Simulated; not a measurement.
The system is NbRu.

```xyz
2
Lattice="3.1840 0.0000 0.0000 0.0000 3.1840 0.0000 0.0000 0.0000 3.1840" Properties=species:S:1:pos:R:3 pbc="T T T"
Ru    1.5920    1.5920    1.5920
Nb    0.0000    0.0000    0.0000
```

```yaml
Program: an electronic-structure code
Task: relaxation of cell and atoms
Functional: PBEsol0
Potentials_or_basis: built-in PAW
Cutoff: "420 eV (not typed: the program's choice for these potentials)"
k_mesh: 4 × 4 × 4
Occupations: fermi-dirac, width 0.05 eV
Spin: no spin polarisation
```

At the start: volume 16.14 Å³/atom.

Where does the relaxation end?

It ends after 4 steps and the volume is 15.28 Å³/atom (-5.3 %); space group Pm-3m (No. 221, to 0.05 Å).

The path:
```
step  energy change (eV)  largest force (eV/Å)  volume (Å³)
   1              0.0000                0.0000        32.28
   2             -0.0757                0.0000        30.81
   3             -0.0775                0.0000        30.56
   4             -0.0771                0.0000        30.56
```

Final structure:
```yaml
crystal:
  lattice:
    - [3.12631, 0.00000, 0.00000]
    - [0.00000, 3.12631, 0.00000]
    - [0.00000, 0.00000, 3.12631]
  atoms:
    - { symbol: Ru, position: [0.50000, 0.50000, 0.50000] }
    - { symbol: Nb, position: [0.00000, 0.00000, 0.00000] }
```

Caveat: the k mesh is coarse (spacing up to 0.49 Å⁻¹), so the values aren't converged, least of all with exact exchange; the plane-wave basis is chosen anew once the cell has moved, so the energies of steps on either side of that aren't comparable; the PAW data sets come from PBE, with cores solved anew for the run's functional, which leaves a small shift of forces and pressure.

Run time: a run of the PBEsol0 cell relaxation behind this (2 atoms in its input) took 32 s of wall time on 2 threads of Arm Neoverse V1, with a peak memory of 0.65 GiB. Command: `dft run input.yaml --threads 2 --pin off --max-ram 5632MiB --backend cpu --events-out ev --progress --plain --runs-dir out`. The host was shared, and the program was a development build.
